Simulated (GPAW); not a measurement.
Crystal: InAs.

```xyz
2
Lattice="0.0000 3.0180 3.0180 3.0180 0.0000 3.0180 3.0180 3.0180 0.0000" Properties=species:S:1:pos:R:3 pbc="T T T"
In    0.0000    0.0000    0.0000
As    4.5270    4.5270    4.5270
```

| Item | Value |
| --- | --- |
| Program | GPAW 26.7.0 |
| Task | relaxation of cell and atoms |
| Functional | BLYP |
| Potentials or basis | PAW data sets generated in the run's folder for this functional |
| Cutoff | 600 eV |
| Basis | pw |
| k mesh | 8 × 8 × 8 |
| Occupations | fermi-dirac, width 0.05 eV |
| Spin | no spin polarisation |

At the start: pressure 7.2 GPa; volume 27.49 Å³/atom.

Task: How do energy, volume and symmetry change on relaxing?

Result: Over 12 steps the energy falls by 76.7 meV/atom and the volume is 31.46 Å³/atom (+14.5 %); space group F-43m (No. 216, to 0.05 Å).

Step by step:
```tsv
step	energy change (eV)	largest force (eV/Å)	pressure (GPa)	volume (Å³)
1	0.0000	0.0000	7.20	54.98
2	-0.0421	0.0000	5.91	56.01
3	-0.1007	0.0000	3.79	57.94
4	-0.1434	0.0000	1.47	60.57
5	-0.1520	0.0000	-0.56	63.57
6	-0.1521	0.0000	-0.55	63.55
7	-0.1523	0.0000	-0.52	63.50
8	-0.1525	0.0000	-0.47	63.42
9	-0.1528	0.0000	-0.41	63.32
10	-0.1530	0.0000	-0.34	63.20
11	-0.1532	0.0000	-0.26	63.07
12	-0.1534	0.0000	-0.17	62.92
```

Final structure:
```
In As
1.0
     0.00000    3.15691    3.15691
     3.15691    0.00000    3.15691
     3.15691    3.15691    0.00000
In As
1 1
Direct
  0.00000 0.00000 0.00000
  0.75000 0.75000 0.75000
```

Caveat: the real-space grid changes only in steps as the cell moves; the volume moved by +14 % from the deposited cell, more than functionals usually miss.

Timing: the BLYP cell relaxation behind this (2 atoms in its input) took 5.2 min on one thread of Arm Neoverse N1. The host was shared, so the time is rough.
